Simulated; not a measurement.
## HfCo: the change of pressure and energy less free atoms with volume scale

Periodic Kohn-Sham DFT of a crystal at fixed atoms, scaled to volume_scale times the given cell; pressure positive in compression, energy less spherical unpolarised free atoms, largest_vzz the field gradient of largest size among the nuclei. The results are calculated, by an electronic-structure code.

The cell before it is scaled or strained (space group Pm-3m, No. 221):
```
cell vectors (Å)
   3.1640     0.0000     0.0000
   0.0000     3.1640     0.0000
   0.0000     0.0000     3.1640
atoms (fractions of the cell vectors)
Hf  0.50000  0.50000  0.50000
Co  0.00000  0.00000  0.00000
```

Settings of every row: method all-electron LAPW; functional PBE; relativity scalar; k mesh 13x13x13; filling fermi-dirac; smearing width 0.08 eV; basis error target 0.5 meV/atom; nucleus gaussian.

Atom:
```csv
element,start moment (bohr magneton)
Hf,0
Co,2
```

Limits: no spin-orbit coupling on heavy atoms; with one magnetic atom in the cell only parallel moments are possible.

```csv
row,volume scale,V (Å³/atom),pressure (GPa),energy less free atoms (eV/atom),cell moment (bohr magneton)
1,0.9405,14.895,10.972,-8.1681,0.736
2,0.97,15.362,5.329,-8.1917,0.792
3,1,15.837,?,?,?
4,1.03,16.312,-3.78,-8.1949,0.89
5,1.06,16.787,-7.41,-8.1782,0.921
```

Question: what pressure and energy less free atoms should row 3 give?

Worked fit of pressure. Take u = (V_r/V)^(2/3) − 1 with V_r = 15.837 Å³ an atom, which is twice the finite (Eulerian) strain; such expansions in the strain, on which the Birch-Murnaghan equation of state is built, carry the rest volume and the bulk modulus. The shown rows have u = 0.04173, 0.02051, -0.01951, -0.03809. Least squares give pressure = 0.4227 + 227.914 × u + 591.6 × u² GPa; a straight line predicts inner rows, each left out in turn, worse (root mean square 0.54 against 0.045 GPa). The rows lie off it by 0.008, -0.017, 0.019, -0.010 (root mean square 0.014 GPa). The pressure vanishes at u = -0.0019, or V = 15.88 Å³ an atom, and there the bulk modulus at fixed shape and fractions is B = −V dP/dV = (2/3)(1 + u) dP/du = 150 GPa. The withheld row has u = 0, so the fit gives 0.4227 + 227.914 × (0) + 591.6 × (0)² = 0.423 GPa.

The calculation gave 0.423 GPa. The fit meets it to the printed digit.

Worked fit of energy less free atoms. Take u = (V_r/V)^(2/3) − 1 with V_r = 15.837 Å³ an atom, which is twice the finite (Eulerian) strain; such expansions in the strain, on which the Birch-Murnaghan equation of state is built, carry the rest volume and the bulk modulus. The shown rows have u = 0.04173, 0.02051, -0.01951, -0.03809. Least squares give energy less free atoms = −8.20006 + 0.065 × u + 16.786 × u² eV/atom; a straight line predicts inner rows, each left out in turn, worse (root mean square 0.015 against 9.1e-05 eV/atom). All shown rows lie on it to the printed digit. Its lowest point lies at u = -0.0019, or V = 15.88 Å³ an atom, and the curvature there gives the bulk modulus at fixed shape and fractions, B = (4/9)(1 + u)² E″(u)/V = 150 GPa. The withheld row has u = 0, so the fit gives −8.20006 + 0.065 × (0) + 16.786 × (0)² = -8.2001 eV/atom.

The calculation gave -8.2 eV/atom. The fit lies 0.0001 eV/atom (0.31 % of the column's range) below it, one unit of the last digit.

The other values of row 3: cell moment 0.846 bohr magneton.

Run times: 5 timed runs behind this (inputs of 2 atoms) took 77 s to 1.7 min of wall time each (median 86 s), on one thread (processor not recorded). The program was a development build.
